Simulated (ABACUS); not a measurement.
KNbO3:

```xyz
5
Lattice="3.9960 0.0000 0.0000 0.0000 3.9960 0.0000 0.0000 0.0000 4.0630" Properties=species:S:1:pos:R:3 pbc="T T T"
Nb    1.9980    1.9980    2.0315
K     0.0000    0.0000    0.0731
O     0.0000    1.9980    2.1940
O     1.9980    0.0000    2.1940
O     1.9980    1.9980    0.1788
```

Measurements of this composition are mostly on another form, of space group No. 38.

```yaml
Program: ABACUS 3.10.1
Task: single point
Functional: PBE
Potentials_or_basis: PseudoDojo NC SR 0.4.1 PBE standard
Cutoff: 1361 eV
Density_cutoff: 5442 eV
Basis: DZP LCAO (the cutoffs set its grid)
k_mesh: 7 × 7 × 7
Occupations: fermi-dirac, width 0.05 eV
Spin: no spin polarisation
```

On this cell: pressure 4.4 GPa; largest force 0.410 eV/Å; band gap on the k mesh 1.55 eV, indirect (least direct gap 2.37 eV).

The same run follows on a disturbed copy (atoms moved at random, drawn with an rms of 0.05 Å):

```
Nb K O
1.0
     3.99600    0.00000    0.00000
     0.00000    3.99600    0.00000
     0.00000    0.00000    4.06300
Nb K O
1 1 3
Cartesian
  2.0306 1.9613 1.9829
  -0.0815 -0.0220 0.0521
  -0.0052 1.9967 2.1975
  1.9853 0.0253 2.1657
  2.0021 1.9836 0.1945
```

What does the disturbed cell give?

The energy moves by +18.1 meV/atom; pressure 7.5 GPa; largest force 1.816 eV/Å; band gap on the k mesh 1.71 eV, indirect (least direct gap 2.54 eV).

Forces in eV/Å, atoms in the order of the input:
```
Nb  -0.187  0.016  1.805
K    0.382  0.019 -0.048
O   -0.060  0.153 -0.050
O   -0.039 -0.360  0.098
O   -0.096  0.172 -1.805
```

Stress tensor (GPa, compression positive):
```
 3.56  0.03 -0.05
 0.03  4.91 -0.15
-0.05 -0.15 13.89
```

Caveats: the atomic orbitals were generated for these runs and aren't a published set; an odd mesh through Γ misses points on the zone boundary, where band edges often lie; the basis of atomic orbitals isn't converged, which shifts pressures, moduli and gaps.

Time and hardware: of two timed runs behind this (PBE single point; inputs of 5 atoms), the shorter took 21 s of wall time and the longer 31 s, on 4 MPI ranks of Intel Xeon Platinum 8259CL (Skylake/Cascade Lake). Launch command: `OMP_NUM_THREADS=1 mpirun -np 4 abacus > log`. The hosts were shared, so the times are rough.
